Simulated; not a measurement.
# HfGeTe under changes of volume

One of the cells (21.217 Å³/atom); the others are scaled copies at fixed shape and fractional positions:

```xyz
6
Lattice="3.8700 0.0000 0.0000 0.0000 3.8700 0.0000 0.0000 0.0000 8.5000" Properties=species:S:1:pos:R:3 pbc="T T T"
Hf    1.9350    0.0000    6.4515
Hf    0.0000    1.9350    2.0485
Te    1.9350    0.0000    3.2300
Te    0.0000    1.9350    5.2700
Ge    1.9350    1.9350    0.0000
Ge    0.0000    0.0000    0.0000
```

* Program: an electronic-structure code
* Functional: PBE
* Potentials or basis: built-in PAW
* Cutoff: 420 eV (not typed: the program's choice for these potentials)
* k mesh: 7 × 7 × 3
* Occupations: fermi-dirac, width 0.05 eV
* Spin: no spin polarisation

```csv
volume (Å³/atom),energy over the lowest point (meV/atom),pressure (GPa),largest force (eV/Å)
19.944,?,?,?
20.369,28.17,7.0,0.927
20.793,12.80,4.6,0.827
21.217,3.61,2.4,0.734
21.642,0.00,0.4,0.646
22.066,1.44,-1.4,0.564
22.490,7.40,-3.0,0.486
```

Question: What does the run at 19.944 Å³/atom give?

Answer: Energy over the lowest point 50.37 meV/atom; pressure 9.7 GPa; largest force 1.033 eV/Å.

Worked out: A Birch-Murnaghan fit of order 3 (a polynomial in V^(-2/3)) to the other rows has its minimum at 21.73 Å³/atom with B0 = V·E''(V) = 95 GPa and B' = 4.3 at fixed shape and positions, which overstates the stiffness. It gives 50.48 meV/atom at 19.944 Å³/atom, against the run's 50.37, and -dE/dV = 9.8 GPa, against 9.7.

Energies are extrapolated to zero smearing.

Caveats: forces of over 1 eV/Å show positions far from the minimum, so gaps and moduli don't describe the material at rest (some runs).

Run times: 7 timed runs behind this (PBE single point; inputs of 6 atoms) needed 5.3 to 6.1 s of wall time each (median 5.8 s), on 2 threads of Arm Neoverse V1. Launch command: `dft run input.yaml --threads 2 --pin off --max-ram 5120MiB --backend cpu --events-out ev --progress --plain --runs-dir out`. The hosts were shared with other jobs. The program was a development build.
